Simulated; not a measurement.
## KH under pressure: fit and missing row

KH, Fm-3m, a = 5.697 Å. The program: PBE, PAW, 420 eV, Γ-centred 8×8×8 mesh on 2 atoms, Gaussian smearing 0.02 eV; no spin polarisation. Cell and atoms are relaxed at each pressure, and no other structure is tried, so the rows at high pressure may lie past a change of phase.

| V (Å³/atom) | P (GPa) |
| --- | --- |
| 9.669 | 59.94 |
| 12.086 | 29.95 |
| 14.602 | 15.00 |
| ? | 7.98 |
| 19.647 | 3.04 |
| 23.112 | 0.00 |

Take V0 = 23.112 Å³/atom, fit the third-order Birch–Murnaghan form to the other rows, and predict the missing volume.

With the Eulerian strain f = ½[(V0/V)^(2/3) − 1] and y = P/[3f(1 + 2f)^(5/2)], the form is the line y = B0 + 1.5 B0 (B0′ − 4) f. Rows (f, y): 0.39387, 11.87; 0.27032, 12.54; 0.17908, 12.99; 0.05718, 13.52. Means f = 0.2251, y = 12.730; Σ(Δf)² = 0.06084, ΣΔfΔy = -0.2984; the slope is their ratio. y = 13.83 − 4.904 f GPa, so B0 = 13.8 GPa and B0′ = 4 + 2 × (-4.904)/(3 × 13.83) = 3.76. P = 7.98 GPa is met at f = 0.11813 (y = 13.251), so V = V0 (1 + 2f)^(−3/2) = 16.814 Å³/atom. The run gave 16.816 Å³/atom, so the fit is 0.002 Å³/atom too low, within the rms miss on the fitted rows (0.008 Å³/atom). The nearest row lies 15 % from V0, so B0 and B0′ are extrapolations to f = 0.

The mesh isn't the same in all rows (8×8×8, 10×10×10).

Cost: 12 of the runs behind this (inputs of 2 atoms) took 0.94 to 4 s of wall time each (median 1.9 s), on one thread (processor not recorded). Among them: PBE cell relaxation, 4 s. The program was a development build.
